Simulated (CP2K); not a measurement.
AlNi in CP2K: the effect of dispersion

The system is AlNi.

```
CELL_PARAMETERS angstrom
2.88100 0.00000 0.00000
0.00000 2.88100 0.00000
0.00000 0.00000 2.88100
ATOMIC_POSITIONS crystal
Ni 0.50000 0.50000 0.50000
Al 0.00000 0.00000 0.00000
```

Alike in all runs:

* Program: CP2K 2026.2
* Task: single point
* Functional: PBE
* Potentials or basis: GTH_POTENTIALS Ni GTH-PBE-q18; POTENTIAL_UZH Al GTH-PBE-q3; TZVP-MOLOPT-SR-GTH, TZVP-MOLOPT-PBE-GTH basis
* Density cutoff: 8163 eV
* k mesh: 9 × 9 × 9
* Occupations: fermi-dirac, width 0.05 eV
* Spin: collinear spin, ferromagnetic start
* Starting moments: [1.0, 0.0] μB

| dispersion | pressure (GPa) |
| --- | --- |
| none | ? |
| D2 | -2.7 |
| D3 | -3.6 |
| D3(BJ) | -4.0 |
| D4 | -3.4 |
| rVV10 | 1.3 |
| D3(BJ)+ATM | -3.1 |

Q: What does the run with dispersion none give?

A: Pressure 2.1 GPa.

Caveats: the basis of atomic orbitals isn't converged, which shifts pressures, moduli and gaps.

Run times: 7 timed runs behind this (inputs of 2 atoms) needed 1.8 to 2.2 min of wall time each (median 1.9 min), on one thread of Arm Neoverse V2. For example: PBE single point, 1.8 min; PBE+D3 single point, 1.9 min. This isn't a like-for-like benchmark. The hosts were shared, so the times are rough.
